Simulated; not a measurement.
# GaAs (Pmm2): further runs

Runs on GaAs. Level: LDA. Tasks: single point, equation of state.

All numbers are computed with an electronic-structure code; they aren't measurements. Logs are shortened: lines on timing, memory, paths and dates and some standing lists are left out, and cuts for length are marked.

## Step 1: Starting point

Symmetry: Pmm2, No. 25, orthorhombic system. Conventional cell: a = 2.675 Å, b = 5.269 Å, c = 2.822 Å, α = 90.00°, β = 90.00°, γ = 90.00°. As (site symmetry mm2) is surrounded by 4 As at 2.68 to 2.82 Å and 2 Ga at 2.82 Å. Around Ga (site symmetry mm2) lie 4 Ga at 2.68 to 2.82 Å and 2 As at 2.82 Å.

Measurements of this composition are mostly on another form, of space group No. 216.

## Step 2: Single point, LDA, 18.70 Å³/atom (volume scaled by 0.94)

Input file input.yaml:

```yaml
crystal:
  lattice:
    - [2.6204545547, 0.0, 0.0]
    - [0.0, 5.161907449, 0.0]
    - [0.0, 0.0, 2.7644899574]
  atoms:
    - { symbol: As, position: [0.0, 0.0, 0.000613] }
    - { symbol: Ga, position: [0.0, 0.5, 0.649387] }
hamiltonian:
  xc: lda
  pseudopotentials: { kind: paw }
kpoints:
  mp_grid: { grid: [10, 5, 9] }
scf:
  occupations: { method: fermi_dirac, width: 0.05 }
output:
  forces: true
  stress: true
  eigenvalues: true
  write_density: true
  write_potential: true
  elf: true
  volumetric_format: npy
```

Potentials or basis: built-in PAW.

Run with:

```
$ dft run input.yaml --threads 2 --pin off --max-ram 5632MiB --backend cpu --events-out ev --progress --plain --runs-dir out
```

Output:

```text
Warning: RAYON_NUM_THREADS=2 ignored (pool sized by the plan → 2); use --threads N
Engine: dft, x86_64-unknown-linux-gnu
Pseudopotentials: kind: paw
Pseudopotential: As, paw, valence charge 15, recommended cutoff 420 eV (normal), As.paw
Pseudopotential: Ga, paw, valence charge 13, recommended cutoff 420 eV (normal), Ga.paw
Functional definition: SPW92
  exchange = slater_x
  correlation = pw_c
Crystal: 2 atoms, lattice volume = 37.394 Å³
Basis set: ecut = 420 eV, 733 PW (Γ)
Bands: 18, of which v1, the nominal top of the filled ones, is band 14 counted from 1 (13 counted from 0)
Symmetry: 4 space group operations
Space group: Pmm2 (ITA 25), of the structure as read, at distance tolerance 3.3e-5 Å
k-points: 90 of 450 (time reversal used)
Non-local potential: As, projectors of the file, l = 0: 2, l = 1: 2, l = 2: 3, l = 3: 1
Non-local potential: Ga, projectors of the file, l = 0: 2, l = 1: 2, l = 2: 3, l = 3: 1
PAW form: soft (Blöchl's): semilocal exchange-correlation on the pseudo side does not see the compensation charge
PAW frozen core: As, regenerated for the run's functional, and the local potential with it (the file was generated under x = pbe(κ = 0.804, μ = 0.2195149727645171), c = pbe(β = 0.06672455060314922))
PAW frozen core: Ga, regenerated for the run's functional, and the local potential with it (the file was generated under x = pbe(κ = 0.804, μ = 0.2195149727645171), c = pbe(β = 0.06672455060314922))
PAW one-centre angular grid: As, 590 points (default); XC on 64 Gauss nodes
PAW one-centre angular grid: Ga, 590 points (default); XC on 64 Gauss nodes
Initial density: superposition of atomic densities (neutral atoms: chi_scale 0, normalization atom), corrected by the library's trained network
Initial wavefunctions: pseudopotential atomic-orbital guess
Functional: x = slater, c = lda
SCF iter   1: F=—  HF=-8480.499401 eV  |F-HF|=—  |Δ(HF+E_count)|=         —  Δρ=6.29e-3  dr2=6.88e-3  ethr=1.77e-3  ⟨swp⟩=5.5  Hψ=7331  notcnv=0
preconditioner: auto → Kerker (q_TF=auto, 2.600 Å⁻¹)  [metal: Δε(μ)=0.056 eV  Ē_g=15.376 eV  σ=0.050 eV  W_gap=0.26  n_scr=12 (ndim 8)  ℏωp=25.8 eV  f_vac=0.000  D(μ)=1.06/eV (n_scr^D=2)]
SCF iter   2: F=—  HF=-8480.496965 eV  |F-HF|=—  |Δ(HF+E_count)|=   2.44e-3  Δρ=3.41e-3  dr2=2.60e-3  ethr=2.46e-5  ⟨swp⟩=2.2  Hψ=2949  notcnv=0
SCF iter   3: F=—  HF=-8480.496148 eV  |F-HF|=—  |Δ(HF+E_count)|=   8.17e-4  Δρ=9.52e-4  dr2=2.49e-4  ethr=9.28e-6  ⟨swp⟩=2.7  Hψ=2436  notcnv=0
SCF iter   4: F=—  HF=-8480.495978 eV  |F-HF|=—  |Δ(HF+E_count)|=   1.69e-4  Δρ=4.11e-4  dr2=7.16e-5  ethr=8.88e-7  ⟨swp⟩=2.4  Hψ=2269  notcnv=0
SCF iter   5: F=—  HF=-8480.495954 eV  |F-HF|=—  |Δ(HF+E_count)|=   2.41e-5  Δρ=1.07e-4  dr2=5.47e-6  ethr=2.56e-7  ⟨swp⟩=2.0  Hψ=2369  notcnv=0
SCF iter   6: F=—  HF=-8480.495950 eV  |F-HF|=—  |Δ(HF+E_count)|=   4.03e-6  Δρ=5.50e-5  dr2=6.79e-7  ethr=1.95e-8  ⟨swp⟩=2.0  Hψ=2867  notcnv=0
SCF iter   7: F=—  HF=-8480.495950 eV  |F-HF|=—  |Δ(HF+E_count)|=   6.29e-8  Δρ=1.94e-5  dr2=1.44e-7  ethr=2.42e-9  ⟨swp⟩=2.0  Hψ=2549  notcnv=0
SCF iter   8: F=-8480.495950 eV  HF=-8480.495950 eV  |F-HF|=5.51e-9  |Δ(HF+E_count)|=   9.87e-9  Δρ=5.49e-6  dr2=1.19e-8  ethr=3.57e-10  ⟨swp⟩=7.8  Hψ=9249  notcnv=0
the search or the solves at the SCF's close seem to have found levels that the self-consistency loop had missed (the run counts 1). By its estimate they hold under 1e-12 electrons; where the run keeps them, the occupations were computed again with them
SCF 1 converged in 8 iterations: F = -8480.495950 eV  dr2 = 1.19e-8
SCF converged after 8 iterations
Free energy (F): -8480.495950 eV
Harris-Foulkes:  -8480.495950 eV  (|F-HF|=5.51e-9)
Internal energy: -8480.487350 eV  (E = F + TS)
E sigma→0 (E₀):  -8480.491650 eV
Entropy (-TS):   -0.008600 eV (-4.300 meV/atom)
Fermi energy:    10.802972 eV
--- Per-component energies (eV) ---
  E_band       = -251.013631
  E_kinetic    = 219.497016
  E_local      = -3314.213633  (includes V_loc(G=0)·N_el)
  E_nonlocal   = -241.254094
  E_hartree    = 1702.509715
  E_xc         = -148.889627
  E_vxc        = -139.393734  (∫ρ·V_xc dr)
  E_paw        = -3662.741353  (= ΣΔE_a)
  E_vpaw       = -180.671561  (= ΣTr[D̂ρ^β])
  E_aug_tail   = -0.000118  (compensation charges beyond the density's cutoff)
  E_ewald      = -3039.198966
  E_core_change = 3.803710  (= ΣΔE_core)
  E_smearing   = -0.008600  (= −TS)
  E_closure    = -0.000000  (closes the sum)
  Σ components = -8480.495950   (vs F -8480.495950, Δ=0.00e0)
--- Forces (eV/Å), atoms counted from 1 ---
  atom   1  As     0.00000000     0.00000000    -0.07480485
  atom   2  Ga     0.00000000     0.00000000     0.07480710
  max |Σ_I F_I| component: 2.25e-6 eV/Å
--- Stress (GPa, compression-positive) ---
       -3.200298       0.000000       0.000000
        0.000000      -0.623623       0.000000
        0.000000       0.000000      -0.669173
  P = ⅓ Tr σ = -1.4977 GPa (-14.977 kbar)
--- Band table (eV; the first three rows and the last of 90) ---
  k-point 0: bands = ["-25.2950", "-25.1943", "-25.1801", "-25.1653", "-25.1541", "-4.4354", "-4.3277", "-4.0131", "-3.9343", "-3.8731", "-3.3671", "2.8918", "4.9840", "14.8384", "16.6956", "18.1213", "18.8418", "21.1778"]
  k-point 1: bands = ["-25.2897", "-25.1904", "-25.1825", "-25.1682", "-25.1539", "-4.4166", "-4.2895", "-4.0371", "-3.9328", "-3.8865", "-3.1568", "3.1057", "5.2303", "12.6068", "16.8851", "17.8712", "18.2176", "21.5641"]
  k-point 2: bands = ["-25.2779", "-25.1884", "-25.1789", "-25.1755", "-25.1533", "-4.3813", "-4.1925", "-4.0963", "-3.9288", "-3.9202", "-2.5244", "3.7348", "5.9489", "9.4393", "15.0405", "16.4877", "17.4180", "21.8017"]
  k-point 89: bands = ["-25.2440", "-25.1928", "-25.1846", "-25.1495", "-25.1305", "-4.2766", "-4.1570", "-4.1569", "-3.9921", "-3.7325", "3.5524", "7.0204", "7.8615", "8.9354", "10.7866", "11.6225", "14.4288", "15.8898"]
```

Wall time 2.6 s (2 threads of Intel Xeon Platinum 8488C (Sapphire Rapids), shared host); peak memory 0.44 GiB.

What came out:

```yaml
Free_energy: -8480.4960 eV
Pressure: -1.5 GPa
Largest_force: 0.075 eV/Å
Band_gap_on_the_k_mesh: none (metal or under the smearing width)
```

Caveat: the PAW data sets come from PBE, with cores solved anew for the run's functional, which leaves a small shift of forces and pressure.

## Step 3: Single point, LDA, 19.09 Å³/atom (volume scaled by 0.96)

Changes to input.yaml since step 2:

```diff
@@ -2,5 +2,5 @@
   lattice:
-    - [2.6204545547, 0.0, 0.0]
-    - [0.0, 5.161907449, 0.0]
-    - [0.0, 0.0, 2.7644899574]
+    - [2.6389090681, 0.0, 0.0]
+    - [0.0, 5.1982601076, 0.0]
+    - [0.0, 0.0, 2.783958838]
   atoms:
@@ -19,5 +19 @@
   eigenvalues: true
-  write_density: true
-  write_potential: true
-  elf: true
-  volumetric_format: npy
```

Potentials or basis: built-in PAW.

Run with:

```
$ dft run input.yaml --threads 2 --pin off --max-ram 5632MiB --backend cpu --events-out ev --progress --plain --runs-dir out
```

Run time: 2.2 s. Hardware: 2 threads of Intel Xeon Platinum 8488C (Sapphire Rapids), shared host; peak memory 0.44 GiB.

The run converged. Its results:

```
Free energy            : -8480.4850 eV
Pressure               : -2.9 GPa
Largest force          : 0.084 eV/Å
Band gap on the k mesh : none (metal or under the smearing width)
```

Caveat: the PAW data sets come from PBE, with cores solved anew for the run's functional, which leaves a small shift of forces and pressure.

## Step 4: Single point, LDA, 19.49 Å³/atom (volume scaled by 0.98)

Changes to input.yaml since step 3:

```diff
@@ -2,5 +2,5 @@
   lattice:
-    - [2.6389090681, 0.0, 0.0]
-    - [0.0, 5.1982601076, 0.0]
-    - [0.0, 0.0, 2.783958838]
+    - [2.6571090161, 0.0, 0.0]
+    - [0.0, 5.2341113102, 0.0]
+    - [0.0, 0.0, 2.8031591608]
   atoms:
```

Run with:

```
$ dft run input.yaml --threads 2 --pin off --max-ram 5632MiB --backend cpu --events-out ev --progress --plain --runs-dir out
```

It took 2.2 s on 2 threads of Intel Xeon Platinum 8488C (Sapphire Rapids), shared host; peak memory 0.43 GiB.

The run converged. Its results:

| Quantity | Value |
| --- | --- |
| Free energy | -8480.4675 eV |
| Pressure | -4.1 GPa |
| Largest force | 0.092 eV/Å |
| Band gap on the k mesh | none (metal or under the smearing width) |

Caveat: the PAW data sets come from PBE, with cores solved anew for the run's functional, which leaves a small shift of forces and pressure.

## Step 5: Single point, LDA, 19.89 Å³/atom

Changes to input.yaml since step 4:

```diff
@@ -2,5 +2,5 @@
   lattice:
-    - [2.6571090161, 0.0, 0.0]
-    - [0.0, 5.2341113102, 0.0]
-    - [0.0, 0.0, 2.8031591608]
+    - [2.675063, 0.0, 0.0]
+    - [0.0, 5.269478, 0.0]
+    - [0.0, 0.0, 2.8221]
   atoms:
@@ -19 +19,5 @@
   eigenvalues: true
+  write_density: true
+  write_potential: true
+  elf: true
+  volumetric_format: npy
```

Run with:

```
$ dft run input.yaml --threads 2 --pin off --max-ram 5632MiB --backend cpu --events-out ev --progress --plain --runs-dir out
```

Run time: 3 s. Hardware: 2 threads of Intel Xeon Platinum 8488C (Sapphire Rapids), shared host; peak memory 0.44 GiB.

The run converged. Its results:

| Property | Result |
| --- | --- |
| Free energy | -8480.4442 eV |
| Pressure | -5.2 GPa |
| Largest force | 0.099 eV/Å |
| Band gap on the k mesh | none (metal or under the smearing width) |

Caveat: the PAW data sets come from PBE, with cores solved anew for the run's functional, which leaves a small shift of forces and pressure.

## Step 6: Single point, LDA, 20.29 Å³/atom (volume scaled by 1.02)

Changes to input.yaml since step 5:

```diff
@@ -2,5 +2,5 @@
   lattice:
-    - [2.675063, 0.0, 0.0]
-    - [0.0, 5.269478, 0.0]
-    - [0.0, 0.0, 2.8221]
+    - [2.6927791653, 0.0, 0.0]
+    - [0.0, 5.3043762223, 0.0]
+    - [0.0, 0.0, 2.8407899486]
   atoms:
```

Potentials or basis: built-in PAW.

Run with:

```
$ dft run input.yaml --threads 2 --pin off --max-ram 5632MiB --backend cpu --events-out ev --progress --plain --runs-dir out
```

It took 3.1 s on 2 threads of Intel Xeon Platinum 8488C (Sapphire Rapids), shared host; peak memory 0.44 GiB.

The run converged. Its results:

| Property | Result |
| --- | --- |
| Free energy | -8480.4157 eV |
| Pressure | -6.2 GPa |
| Largest force | 0.105 eV/Å |
| Band gap on the k mesh | none (metal or under the smearing width) |

Caveat: the PAW data sets come from PBE, with cores solved anew for the run's functional, which leaves a small shift of forces and pressure.

## Step 7: Single point, LDA, 20.69 Å³/atom (volume scaled by 1.04)

Input file input.yaml:

```yaml
crystal:
  lattice:
    - [2.7102652343, 0.0, 0.0]
    - [0.0, 5.3388211889, 0.0]
    - [0.0, 0.0, 2.8592371535]
  atoms:
    - { symbol: As, position: [0.0, 0.0, 0.000613] }
    - { symbol: Ga, position: [0.0, 0.5, 0.649387] }
hamiltonian:
  xc: lda
  pseudopotentials: { kind: paw }
kpoints:
  mp_grid: { grid: [10, 5, 9] }
scf:
  occupations: { method: fermi_dirac, width: 0.05 }
output:
  forces: true
  stress: true
  eigenvalues: true
```

Run with:

```
$ dft run input.yaml --threads 2 --pin off --max-ram 5632MiB --backend cpu --events-out ev --progress --plain --runs-dir out
```

It took 2.3 s on 2 threads of Intel Xeon Platinum 8488C (Sapphire Rapids), shared host; peak memory 0.44 GiB.

Results (log left out):

- Free energy: -8480.3826 eV
- Pressure: -7.1 GPa
- Largest force: 0.110 eV/Å
- Band gap on the k mesh: none (metal or under the smearing width)

Caveat: the PAW data sets come from PBE, with cores solved anew for the run's functional, which leaves a small shift of forces and pressure.

## Step 8: Single point, LDA, 21.08 Å³/atom (volume scaled by 1.06)

Changes to input.yaml since step 7:

```diff
@@ -2,5 +2,5 @@
   lattice:
-    - [2.7102652343, 0.0, 0.0]
-    - [0.0, 5.3388211889, 0.0]
-    - [0.0, 0.0, 2.8592371535]
+    - [2.7275285356, 0.0, 0.0]
+    - [0.0, 5.3728273363, 0.0]
+    - [0.0, 0.0, 2.8774493462]
   atoms:
@@ -19 +19,5 @@
   eigenvalues: true
+  write_density: true
+  write_potential: true
+  elf: true
+  volumetric_format: npy
```

Run with:

```
$ dft run input.yaml --threads 2 --pin off --max-ram 5632MiB --backend cpu --events-out ev --progress --plain --runs-dir out
```

It took 3.4 s on 2 threads of Intel Xeon Platinum 8488C (Sapphire Rapids), shared host; peak memory 0.45 GiB.

It converged, with:

| Property | Result |
| --- | --- |
| Free energy | -8480.3454 eV |
| Pressure | -7.9 GPa |
| Largest force | 0.115 eV/Å |
| Band gap on the k mesh | none (metal or under the smearing width) |

Caveat: the PAW data sets come from PBE, with cores solved anew for the run's functional, which leaves a small shift of forces and pressure.

## Step 9: Equation of state, LDA

Potentials or basis: built-in PAW.

This step only gathers the single runs of the series.

Results:

- Equilibrium volume: 18.32 Å³/atom (rough: see the caveat)
- Bulk modulus at fixed shape and positions: 76 GPa (rough)

Energy against volume, from the lowest point:
| volume (Å³/atom) | energy (meV/atom) |
| --- | --- |
| 18.697 | 0.00 |
| 19.095 | 5.48 |
| 19.493 | 14.23 |
| 19.890 | 25.89 |
| 20.288 | 40.14 |
| 20.686 | 56.69 |
| 21.084 | 75.27 |

Caveat: the minimum lies near or beyond the end of the volumes run; the cell was scaled at fixed shape and fractional positions, which overstates the stiffness of a crystal with free parameters, most of all of layers and chains.
